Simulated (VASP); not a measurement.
# AgBr (Fm-3m) in VASP: notebook

The runs below take AgBr through single point, atomic charges, with LAK, PBE+MBD-FI, r2SCAN+D4.

Program: VASP 6.6.1. These are calculated values, not measurements. Logs are shortened: lines on timing, memory, paths and dates and some standing lists are left out, and cuts for length are marked.

### Step 1. Starting point

It takes space group Fm-3m (No. 225, cubic). The conventional cell has a = 5.740 Å, b = 5.740 Å, c = 5.740 Å, α = 90.00°, β = 90.00°, γ = 90.00°. Around Ag (site symmetry m-3m) lie 6 Br at 2.87 Å. Br (site symmetry m-3m) is surrounded by 6 Ag at 2.87 Å.

### Step 2. Single point, LAK, spin-orbit coupling, no magnetisation (volume scaled by 0.96)

INCAR reads:

```
PREC = Single
ENCUT = 250
EDIFF = 1E-6
ISMEAR = 0
SIGMA = 0.1
LREAL = False
LASPH = True
NELM = 60
ALGO = VeryFast
ISIF = 2
LWAVE = False
LCHARG = False
LNONCOLLINEAR = True
MAGMOM = 0 0 0 0 0 0
LORBIT = 11
LSORBIT = True
GGA_COMPAT = False
LMAXMIX = 4
METAGGA = LAK
LMIXTAU = True
```

KPOINTS reads:

```
regular mesh
0
Gamma
  6 6 6
```

POSCAR reads:

```
AgBr
1.0
    0.0000000000      2.8313594341      2.8313594341
    2.8313594341      0.0000000000      2.8313594341
    2.8313594341      2.8313594341      0.0000000000
Ag Br
1 1
Direct
    0.0000000000      0.0000000000      0.0000000000
    0.5000000000      0.5000000000      0.5000000000
```

Potentials or basis: VASP PAW PBE potentials, release 64 (Ag, Br).

Started as:

```console
$ cat potpaw_PBE.64/Ag/POTCAR potpaw_PBE.64/Br/POTCAR > POTCAR
$ mpirun -np 1 vasp_ncl > vasp.out
```

OUTCAR:

```text
PREC = Single
   ENCUT = 250
   EDIFF = 1E-6
   ISMEAR = 0
   LREAL = False
   LASPH = True
   NELM = 60
   ISIF = 2
   LNONCOLLINEAR = True
   LORBIT = 11
   LSORBIT = True
   METAGGA = LAK

 ion  position               nearest neighbor table
   1  0.000  0.000  0.000-   2 2.83   2 2.83   2 2.83   2 2.83   2 2.83   2 2.83
   2  0.500  0.500  0.500-   1 2.83   1 2.83   1 2.83   1 2.83   1 2.83   1 2.83

  LATTYP: Found a face centered cubic cell.
 ALAT       =     5.6627188682

  Lattice vectors:

 A1 = (   0.0000000000,   2.8313594341,   2.8313594341)
 A2 = (   2.8313594341,   0.0000000000,   2.8313594341)
 A3 = (   2.8313594341,   2.8313594341,   0.0000000000)

Analysis of symmetry for initial positions (statically):
=====================================================================
 Subroutine PRICEL returns:
 Original cell was already a primitive cell.

 Routine SETGRP: Setting up the symmetry group for a
 face centered cubic supercell.

 Subroutine GETGRP returns: Found 48 space group operations
 (whereof 48 operations were pure point group operations)
 out of a pool of 48 trial point group operations.

The static configuration has the point symmetry O_h .

Analysis of symmetry for dynamics (positions and initial velocities):
=====================================================================
 Subroutine PRICEL returns:
 Original cell was already a primitive cell.

 Routine SETGRP: Setting up the symmetry group for a
 face centered cubic supercell.

 Subroutine GETGRP returns: Found 48 space group operations
 (whereof 48 operations were pure point group operations)
 out of a pool of 48 trial point group operations.

The dynamic configuration has the point symmetry O_h .

Analysis of structural, dynamic, and magnetic symmetry:
=====================================================================
 Subroutine PRICEL returns:
 Original cell was already a primitive cell.

 Routine SETGRP: Setting up the symmetry group for a
 face centered cubic supercell.

 Subroutine GETGRP returns: Found 48 space group operations
 (whereof 48 operations were pure point group operations)
 out of a pool of 48 trial point group operations.

The overall configuration has the point symmetry O_h .

 Subroutine INISYM returns: Found 48 space group operations
 (whereof 48 operations are pure point group operations),
 and found     1 'primitive' translations

----------------------------------------------------------------------------------------

                                     Primitive cell

  volume of cell :      45.3957

  direct lattice vectors                    reciprocal lattice vectors
     0.000000000  2.831359434  2.831359434    -0.176593616  0.176593616  0.176593616
     2.831359434  0.000000000  2.831359434     0.176593616 -0.176593616  0.176593616
     2.831359434  2.831359434  0.000000000     0.176593616  0.176593616 -0.176593616

  length of vectors
     4.004146912  4.004146912  4.004146912     0.305869115  0.305869115  0.305869115

  position of ions in fractional coordinates (direct lattice)
     0.000000000  0.000000000  0.000000000
     0.500000000  0.500000000  0.500000000

  ion indices of the primitive-cell ions
   primitive index   ion index
                 1           1
                 2           2

----------------------------------------------------------------------------------------

 KPOINTS: regular mesh

Automatic generation of k-mesh.
 Grid dimensions read from file:
 generate k-points for:    6    6    6

 Generating k-lattice:

  Cartesian coordinates                     Fractional coordinates (reciprocal lattice)
[... 70 lines left out ...]
     AMIX     =   0.40;   BMIX     =  1.00
     AMIX_MAG =   1.60;   BMIX_MAG =  1.00
  volume/ion in A,a.u.               =      22.70       153.17
  Fermi-wavevector in a.u.,A,eV,Ry     =   1.202709  2.272791 19.680958  1.446510
  Thomas-Fermi vector in A             =   2.338483
   LORBIT       =     11    0 simple, 1 ext, 2 COOP (PROOUT), +10 PAW based schemes
   METAGGA = LAK    functional components
   LHFCALC =     F    Hartree Fock is set to
   AEXX    =    0.0000 exact exchange contribution
   IVDW    =     0    specifies the selected vdW correction
   LEPSILON=     F    determine dielectric tensor
   LRPA    =     F    only Hartree local field effects (RPA)
 RMM-DIIS sequential band-by-band
 Gauss-broadening in eV      SIGMA  =   0.10
  energy-cutoff  :      250.00
  volume of cell :       45.40
 maximum number of plane-waves:       838
 NGX is ok and might be reduce to    24
   NGX = 11   NGY = 11   NGZ = 11

 number of electron      18.0000310 magnetization       0.0000000     -0.0000000     -0.0000000

 number of electron      18.0000342 magnetization      -0.0000000     -0.0000000     -0.0000000

 number of electron      18.0000341 magnetization       0.0000000      0.0000000      0.0000000

 number of electron      18.0000341 magnetization       0.0000000      0.0000000     -0.0000000

 Free energy of the ion-electron system (eV)
  ---------------------------------------------------
  ext. energy  EPLUGINS =         0.00000000
  ---------------------------------------------------
  free energy    TOTEN  =        43.58936630 eV

  energy without entropy =       43.58936630  energy(sigma->0) =       43.58936630

 E-fermi :   4.5762     XC(G=0): -10.2936

 val. band max:        4.1102457377   @ k =   0.5000   0.0000   0.0000
 cond. band min:       5.7861440722   @ k =   0.0000   0.0000   0.0000
 fundamental gap:      1.6758983345
 Fermi energy:         4.5762270056

 k-point     1 :       0.0000    0.0000    0.0000
  band No.  band energies     occupation
      1     -11.8426      1.00000
      2     -11.8426      1.00000
      3       0.8052      1.00000
      4       0.8052      1.00000
      5       0.8052      1.00000
      6       0.8052      1.00000
[... 453 lines left out ...]
     25      13.3621      0.00000
     26      17.7348      0.00000

------------------------ aborting loop because EDIFF is reached ----------------------------------------

  FORCE on cell =-STRESS in cart. coord.  units (eV):
  Direction    XX          YY          ZZ          XY          YZ          ZX
  --------------------------------------------------------------------------------------
  -------------------------------------------------------------------------------------
  Total        1.9909078      1.9909078      1.9909078      0.0000000     -0.0000000      0.0000000
  in kB       70.2662414     70.2662414     70.2662414      0.0000000     -0.0000000      0.0000000
  external PRESSURE =      70.2662414 kB  Pullay stress =       0.0000000 kB

 VOLUME and BASIS-vectors are now :
 -----------------------------------------------------------------------------
  energy-cutoff  :      250.00
  volume of cell :       45.40
      direct lattice vectors                 reciprocal lattice vectors
     0.000000000  2.831359434  2.831359434    -0.176593616  0.176593616  0.176593616
     2.831359434  0.000000000  2.831359434     0.176593616 -0.176593616  0.176593616
     2.831359434  2.831359434  0.000000000     0.176593616  0.176593616 -0.176593616

 POSITION                                       TOTAL-FORCE (eV/Angst)
 -----------------------------------------------------------------------------------
      0.00000      0.00000      0.00000        -0.000000     -0.000000     -0.000000
      2.83136      2.83136      2.83136         0.000000      0.000000      0.000000
 -----------------------------------------------------------------------------------
    total drift:                               -0.000000      0.000000      0.000000

  FREE ENERGIE OF THE ION-ELECTRON SYSTEM (eV)
  ---------------------------------------------------
  free  energy   TOTEN  =        43.5893663035 eV

  energy  without entropy=       43.5893663035  energy(sigma->0) =       43.58936630

 Spin-Orbit-Coupling matrix elements

 Ion:    1  E_soc:     -0.0360103
 l=   1
     0.0000000    -0.0009389    -0.0009389
    -0.0009389     0.0000000    -0.0009389
    -0.0009389    -0.0009389     0.0000000
 l=   2
     0.0000000    -0.0010212     0.0000000    -0.0010212    -0.0040416
    -0.0010212     0.0000000    -0.0030312    -0.0010212    -0.0010104
     0.0000000    -0.0030312     0.0000000    -0.0030312     0.0000000
    -0.0010212    -0.0010212    -0.0030312     0.0000000    -0.0010104
    -0.0040416    -0.0010104     0.0000000    -0.0010104     0.0000000
 l=   3
     0.0000000     0.0000000     0.0000000     0.0000000     0.0000000     0.0000000     0.0000000
     0.0000000     0.0000000     0.0000000     0.0000000     0.0000000     0.0000000     0.0000000
     0.0000000     0.0000000     0.0000000     0.0000000     0.0000000     0.0000000     0.0000000
     0.0000000     0.0000000     0.0000000     0.0000000     0.0000000     0.0000000     0.0000000
     0.0000000     0.0000000     0.0000000     0.0000000     0.0000000     0.0000000     0.0000000
     0.0000000     0.0000000     0.0000000     0.0000000     0.0000000     0.0000000     0.0000000
     0.0000000     0.0000000     0.0000000     0.0000000     0.0000000     0.0000000     0.0000000

 Ion:    2  E_soc:     -0.0487069
 l=   1
     0.0000000    -0.0081041    -0.0081041
    -0.0081041     0.0000000    -0.0081041
    -0.0081041    -0.0081041     0.0000000
 l=   2
     0.0000000     0.0000004     0.0000000     0.0000004    -0.0000141
     0.0000004     0.0000000    -0.0000106     0.0000004    -0.0000035
     0.0000000    -0.0000106     0.0000000    -0.0000106     0.0000000
     0.0000004     0.0000004    -0.0000106     0.0000000    -0.0000035
    -0.0000141    -0.0000035     0.0000000    -0.0000035     0.0000000
 l=   3
     0.0000000     0.0000000     0.0000000     0.0000000     0.0000000     0.0000000     0.0000000
     0.0000000     0.0000000     0.0000000     0.0000000     0.0000000     0.0000000     0.0000000
     0.0000000     0.0000000     0.0000000     0.0000000     0.0000000     0.0000000     0.0000000
     0.0000000     0.0000000     0.0000000     0.0000000     0.0000000     0.0000000     0.0000000
     0.0000000     0.0000000     0.0000000     0.0000000     0.0000000     0.0000000     0.0000000
     0.0000000     0.0000000     0.0000000     0.0000000     0.0000000     0.0000000     0.0000000
     0.0000000     0.0000000     0.0000000     0.0000000     0.0000000     0.0000000     0.0000000

 total charge

# of ion       s       p       d       tot
------------------------------------------
    1        0.225   0.153   9.391   9.769
    2        1.599   3.320   0.029   4.948
--------------------------------------------------
tot          1.824   3.473   9.421  14.718

 magnetization (x)

# of ion       s       p       d       tot
------------------------------------------
    1       -0.000   0.000   0.000   0.000
    2       -0.000  -0.000  -0.000  -0.000
--------------------------------------------------
tot         -0.000  -0.000  -0.000  -0.000

 magnetization (y)

# of ion       s       p       d       tot
------------------------------------------
    1        0.000   0.000   0.000   0.000
    2       -0.000  -0.000  -0.000  -0.000
--------------------------------------------------
tot          0.000  -0.000   0.000  -0.000

 magnetization (z)

# of ion       s       p       d       tot
------------------------------------------
    1        0.000   0.000   0.000   0.000
    2       -0.000  -0.000  -0.000  -0.000
--------------------------------------------------
tot          0.000  -0.000   0.000  -0.000
```

Run time: 3.3 min. Hardware: 1 thread of AMD EPYC 9R45 (Zen 5), shared host; peak memory 0.11 GiB.

These settings aren't checked as converged (typed here: ALGO = VeryFast; PREC = Single; ENCUT = 250): the numbers below hold their error.

Results:

* Free energy: 43.5894 eV
* Valence electrons inside the program's atomic spheres: Ag 9.77; Br 4.95

Caveat: the cutoff is under 1.25 times the usual one of these potentials, so pressure, stress and relaxed cells hold a basis-set (Pulay) error; the PAW data sets were made with another functional, which shifts forces and pressure a little.

### Step 3. Atomic charges, PBE+MBD-FI

INCAR reads:

```
  PREC = Accurate
  ENCUT = 520
  EDIFF = 1E-7
  ISMEAR = 0
  SIGMA = 0.01
  LREAL = F
  LASPH = T
  NELM = 100
  ALGO = Normal
  ISIF = 2
  LWAVE = F
  LCHARG = T
  GGA = PE
  IVDW = 263
  LORBIT = 11
  LELF = T
  LVHAR = T
```

KPOINTS reads:

```
Automatic mesh
0
Gamma
  8 8 8
```

POSCAR reads:

```
AgBr
4.059
    0.000000000000      0.707107661986      0.707107661986
    0.707107661986      0.000000000000      0.707107661986
    0.707107661986      0.707107661986      0.000000000000
Ag Br
1 1
Direct
    0.0000000000      0.0000000000      0.0000000000
    0.5000000000      0.5000000000      0.5000000000
```

Potentials or basis: VASP PAW PBE potentials, release 64 (Ag, Br).

Started as:

```console
$ cat potpaw_PBE.64/Ag/POTCAR potpaw_PBE.64/Br/POTCAR > POTCAR
$ mpirun -np 1 vasp_std > vasp.out
```

Wall time 54 s (1 thread of AMD EPYC 9R45 (Zen 5), shared host); peak memory 0.14 GiB.

Results (log left out):

* Free energy: -5.4514 eV
* Pressure: 0.8 GPa
* Band gap on the k mesh: 0.67 eV, indirect (least direct gap 2.61 eV)
* Valence electrons inside the program's atomic spheres: Ag 9.73; Br 4.84
* Hirshfeld charges: Ag +0.14; Br -0.14 e
* Dispersion energy per atom: -0.234 eV

Levels at points of the mesh, in eV from the valence-band top:
```csv
k point,band 6,band 7,band 8,band 9,band 10,band 11,band 12,band 13
"(0.00, 0.00, 0.00)",-2.80,-1.93,-1.93,-1.93,0.67,9.91,9.91,9.91
"(0.50, 0.00, 0.00)",-2.49,-2.15,0.00,0.00,3.73,6.59,6.76,6.76
"(0.50, 0.50, 0.00)",-2.64,-2.39,-2.39,-2.29,1.60,7.05,9.06,11.05
```

A k mesh can miss the band edges.

(Continued in part 2 of 2.)
